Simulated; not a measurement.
# Zone-centre phonons of TiRu: input and output

Theory: DFT LDA, scalar-relativistic, plane waves, PAW.

It can be run as:
```bash
dft run input.yaml --threads 1 --pin off --backend cpu --events-out ev --progress --plain --runs-dir out  # memory cap (--max-ram) not shown
```

Input (bare energies are in eV):
```yaml
crystal:
  lattice:
    - [3.0213426168, 0.0, 0.0]
    - [0.0, 3.0213426168, 0.0]
    - [0.0, 0.0, 3.0213426168]
  atoms:
    - { symbol: Ti, position: [0.5, 0.5, 0.5] }
    - { symbol: Ru, position: [0.0, 0.0, 0.0] }
basis:
  ecutwfc: 420
kpoints:
  mp_grid: { grid: [14, 14, 14] }
hamiltonian:
  xc: lda
scf:
  occupations: { method: fermi_dirac, width: 0.15 }
output:
  eigenvalues: true
phonons:
  method: dfpt
  eigenvectors: true
```

Results section of the output:
```
--- Phonons (Γ-DFPT): 2 representative perturbations + reference, on 288 of 2744 k-points (Σ response iterations 7) ---
  k mesh reduced under 8 symmetry operations, with k and −k counted as one. Each operation leaves every solved perturbation unchanged. A smaller set is not used because it would not reduce the number of displacements ...
  ASR residual: 3.496e-4 → 0.000e0 eV/Å²; symmetrization residual: 2.624e-6 eV/Å²
  ASR residual per site (eV/Å²): 3.50e-4 2.55e-4
  Γ frequencies (cm⁻¹): 0.00 0.00 0.00 229.89 229.89 229.89
  non-analytic LO–TO correction: not included (Born effective charges unavailable; polar crystals: no LO–TO splitting at Γ)
```

In a metal, frequencies and elastic constants depend on the k mesh and the smearing, soft modes and shear constants most.

Run time: the LDA phonon run behind this took 94 s of wall time on one thread (processor not recorded). The program was a development build.
